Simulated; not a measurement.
Computed with an electronic-structure code, not measured. Plane-wave DFT: an element X is put into a periodic supercell of the crystal below and the atoms relax. X is one of the candidates, and is told by the neutral defect's formation energy over the elements (uncorrected), its moments where the run had spin, and its relaxed neighbours, eight at most.

```
cell
1.0
     5.1896    0.0000   -0.0120
     0.0000    5.2421    0.0000
    -0.8921    0.0000    5.3037
Zr O
4 8
Direct
  0.7242 0.9562 0.7900
  0.7242 0.5438 0.2900
  0.2758 0.4562 0.7100
  0.2758 0.0438 0.2100
  0.0650 0.1736 0.8500
  0.0650 0.3264 0.3500
  0.5490 0.2568 0.0245
  0.4510 0.7568 0.4755
  0.5490 0.2432 0.5245
  0.4510 0.7432 0.9755
  0.9350 0.6736 0.6500
  0.9350 0.8264 0.1500
```

| quantity | value |
| --- | --- |
| host atoms in supercell | 24 |
| functional | PBE |
| wave cutoff | 420 eV |
| k mesh | 2, 2, 2 |
| k shift | 0.5, 0.5, 0.5 mesh steps |
| gaussian smearing | 0.02 eV |
| start displacement | 0 angstrom |
| electrons started on | no chosen atoms |
| candidate elements | C, Na, Ca, Ti, Mn, Bi |
| found formation energy | 1.608 eV |
| found largest move from host sites | 0.169 angstrom |

| supercell vector | supercell times a (host cell vectors) | supercell times b (host cell vectors) | supercell times c (host cell vectors) |
| --- | --- | --- | --- |
| A | -1 | 0 | -1 |
| B | 1 | 1 | 0 |
| C | 1 | -1 | 0 |

| change element | change kind | change place a (host cell vectors) | change place b (host cell vectors) | change place c (host cell vectors) |
| --- | --- | --- | --- | --- |
| X | on Zr | 0.7242 | -0.0438 | -0.21 |

| found neighbour element | found neighbour distance (angstrom) |
| --- | --- |
| O | 1.844 |
| O | 1.905 |
| O | 2.012 |
| O | 2.142 |
| O | 2.158 |
| O | 2.441 |
| O | 2.463 |

Problem. Which element is X?

Solution. Ti.

Caveats: the supercell is small.

Cost: 4 timed runs behind this (inputs of 12 to 24 atoms) needed 1.1 to 22 s of wall time each, on 8 threads of Arm Neoverse V2. Of these: PBE single point (24 atoms), 1.1 s; PBE cell relaxation (12 atoms), 20 s; PBE relaxation (24 atoms), 22 s. Launch command: `dft run input.yaml --threads 8 --pin off --max-ram 16384MiB --backend cpu --events-out ev --progress --plain --runs-dir out`. This isn't a like-for-like benchmark. The machines were shared with other jobs. The program was a development build.
